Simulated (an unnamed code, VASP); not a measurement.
# Cr in VASP and in the unnamed code

INCAR

```
  PREC = Accurate
  ENCUT = 520
  EDIFF = 1E-7
  ISMEAR = 0
  SIGMA = 0.15
  LREAL = F
  LASPH = T
  NELM = 80
  ALGO = Fast
  ISIF = 2
  LWAVE = F
  LCHARG = F
  GGA = PS
  NBANDS = 12
```

Contents of KPOINTS:

```
Automatic mesh
0
Gamma
  26 26 26
```

The input POSCAR:

```
Cr
1.0
   -1.4186886743      1.4186886743      1.4896231080
    1.4186886743     -1.4186886743      1.4896231080
    1.4186886743      1.4186886743     -1.4896231080
Cr
1
Direct
    0.0000000000      0.0000000000      0.0000000000
```

Input for the unnamed code:

```yaml
crystal:
  lattice:
    - [-1.4186886743, 1.4186886743, 1.489623108]
    - [1.4186886743, -1.4186886743, 1.489623108]
    - [1.4186886743, 1.4186886743, -1.489623108]
  atoms:
    - { symbol: Cr, position: [0.0, 0.0, 0.0] }
basis:
  ecutwfc: 420
kpoints:
  mp_grid: { grid: [26, 26, 26] }
hamiltonian:
  xc: pbesol
scf:
  occupations: { method: gaussian, width: 0.15 }
output:
  forces: true
  stress: true
  eigenvalues: true
```

Alike in both runs: task single point; functional PBEsol; k mesh 26 × 26 × 26; occupations gaussian, width 0.15 eV; no spin polarisation.

```csv
,VASP,unnamed code
version,VASP 6.6.1,unnamed code
potentials or method,"VASP PAW PBE potentials, release 64 (Cr_pv)","scalar-relativistic, plane waves, PAW"
plane-wave cutoff (eV),520,420
valence electrons in the cell,12,14
```

The unnamed code gave:

| Quantity | Value |
| --- | --- |
| gap on the k mesh at the Fermi level (eV) | none |
| pressure (GPa) | -17.3 |
| largest component of the traceless stress (GPa) | 9.81 |

**Question.** Estimate VASP's values.

**Answer.** gap on the k mesh at the Fermi level (eV): none; pressure (GPa): -17.8; largest component of the traceless stress (GPa): 9.75.

A gap of «none» marks a metal or a gap that the smearing closes. With one functional, cell and mesh, what is left measures potentials, basis and numerics. The two sets of potentials don't hold the same shells in valence.

Caveats: so large a pressure means that the cell lies far from this level's equilibrium, or that cutoff or potentials fall short (VASP); the potentials were made for another functional, which shifts forces and pressure (VASP); the run has no spin polarisation. Spin polarisation is off, so any magnetic state and its effect on volume and gap are missing.

Cost of the runs:

|  | VASP | unnamed code |
| --- | --- | --- |
| wall time | not given | 10 s |
| run on | 1 core | 1 thread |
| processor | Intel Xeon 6975P-C (Granite Rapids) | Arm Neoverse V1 |
| launch command | `mpirun -np 1 vasp_std > vasp.out` | `dft run input.yaml --threads 1 --pin off --max-ram 2560MiB --backend cpu --events-out ev --progress --plain --runs-dir out` |

Each run was timed once on a host shared with other jobs, which can slow it. A run may also have computed things that aren't shown. The unnamed code was a development build.
